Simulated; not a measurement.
AlGaN2: rigid cleavage

All numbers below come from DFT r2SCAN, scalar-relativistic, plane waves, PAW. Cutoff 500 eV, Γ-centred 4×7×3 k-points, Gaussian smearing of 0.05 eV. No spin polarisation. Energies are free energies at this smearing, counted from the undisturbed cell; pressure is positive in compression.

The undisturbed cell (relaxed at this level; it needn't be the usual structure):

```xyz
16
Lattice="-1.5717 -2.7222 5.0931 1.5717 -2.7222 0.0000 7.8584 2.7222 5.0931" Properties=species:S:1:pos:R:3 pbc="T T T"
Al    4.1618   -0.7361    3.7124
Al    1.0184   -0.7361    3.7124
Al    4.1618   -0.7361    8.8054
Al    7.3052   -0.7361    8.8054
Ga    1.0184   -2.5509    6.2487
Ga    1.0184   -2.5509    1.1556
Ga    4.1618   -2.5509    6.2487
Ga    5.7335    0.1713    6.2487
N     1.0184   -2.5509    4.2874
N     7.3052   -2.5509    9.3804
N     4.1618   -2.5509    4.2874
N     5.7335    0.1713    4.2874
N     2.5901   -3.4583    6.9122
N     1.0184   -0.7361    1.8191
N     4.1618   -0.7361    6.9122
N     7.3052   -0.7361    6.9122
```

The cut lies on the cell's a–b face, a (1 0 1) plane (indices in the standard cell, whose axes needn't be the Cartesian ones shown) of area 18.15 Å², between layers 0.40 Å apart. Vector c is lengthened by d along the normal with the atoms' Cartesian places fixed: one unrelaxed cut a cell.

| d (Å) | energy (J/m²) |
| --- | --- |
| -0.30 | 1.41 |
| 0.00 | 0.00 |
| 0.25 | 0.52 |
| 0.50 | 1.62 |
| 1.00 | 4.02 |
| 1.50 | 5.80 |
| 2.00 | 6.81 |
| 3.00 | 7.45 |
| 6.00 | 7.62 |

Q: Predict the gap on the mesh (eV) at each point.

A:
```csv
d (Å),gap on the mesh (eV)
-0.30,3.40
0.00,3.39
0.25,3.11
0.50,2.58
1.00,1.19
1.50,0.09
2.00,0.03
3.00,0.00
6.00,0.00
```
Where the gap reads zero the k-mesh, chosen for the insulator, is on the coarse side.

Cost: 9 runs of about 18 core-minutes in all, on AMD EPYC 7R43 (Zen 3) (shared hosts).